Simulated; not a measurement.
# Calculated field gradients at the nuclei for Rb₃SiF₇

The cell is a Materials Project structure (computed, not necessarily an observed phase), taken as it stands.

```cif
data_Rb3SiF7
_symmetry_space_group_name_H-M 'P4/mbm'
_symmetry_Int_Tables_number 127
_cell_length_a 7.8929
_cell_length_b 7.8929
_cell_length_c 5.7895
_cell_angle_alpha 90.000
_cell_angle_beta 90.000
_cell_angle_gamma 90.000
loop_
_atom_site_label
_atom_site_type_symbol
_atom_site_symmetry_multiplicity
_atom_site_Wyckoff_symbol
_atom_site_fract_x
_atom_site_fract_y
_atom_site_fract_z
Rb1 Rb 4 h 0.1935 0.6935 0.5000
Rb5 Rb 2 a 0.5000 0.5000 0.0000
Si Si 2 d 0.0000 0.5000 0.0000
F9 F 8 k 0.3929 0.8929 0.7911
F17 F 2 b 0.0000 0.0000 0.5000
F19 F 4 g 0.8479 0.3479 0.0000
```

One atom of each set is listed.

All values are calculated (DFT, PBE, plane waves and PAW, scalar-relativistic, 420 eV cutoff, Γ-centred 3×3×4 k-points, Fermi–Dirac smearing 0.02 eV), not measured.

C_Q = eQV_zz/h, which is 24.18 MHz for Q = 1 b and V_zz = 10²¹ V/m²; η = (V_xx − V_yy)/V_zz.

⁸⁵Rb: I = 5/2, Q = 276.0 mb. Nuclear quadrupole moments: year-2017 set (Pyykkö).

| site | atoms | first shell | V_zz (10²¹ V/m²) | η | C_Q (MHz) |
| --- | --- | --- | --- | --- | --- |
| Rb1 | 4 | 10 F at 2.79–2.99 Å | -0.98 | 0.79 | -6.55 |
| Rb5 | 2 | 14 F at 2.89–3.43 Å | -2.67 | 0.00 | -17.8 |
| Si | 2 | 6 F at 1.70 Å | 0.19 | 0.85 | – |
| F9 | 8 | 1 Si at 1.70 Å; also 3 Rb at 2.79–2.99 Å | 11.46 | 0.07 | – |
| F17 | 2 | 6 Rb at 2.86–2.89 Å | 0.39 | 0.00 | – |
| F19 | 4 | 1 Si at 1.70 Å; also 4 Rb at 2.93–3.00 Å | 10.78 | 0.02 | – |

An axis of threefold or higher order runs through Rb5 and F17, so V_zz lies along it and η is zero. At F9 and F19 V_zz points along its bond to Si (within 2°) in each case.

Si, F have no stable isotope with a ground-state quadrupole moment in the table, so no C_Q is given.

The largest force is 0.3 eV/Å, so the atoms aren't at the calculated equilibrium and relaxing them would move these values. Without spin–orbit coupling (the program notes it for Rb) the gradients can shift by some per cent, and by up to a factor of two, as the program warns.

A run of the calculation behind this (22 atoms in its input) needed 29 s (wall time) on one thread of Intel Xeon Platinum 8488C (Sapphire Rapids). Command: `dft run input.yaml --threads 1 --pin off --max-ram 2560MiB --backend cpu --events-out ev --progress --plain --runs-dir out`. The host was shared, and the program was a development build.
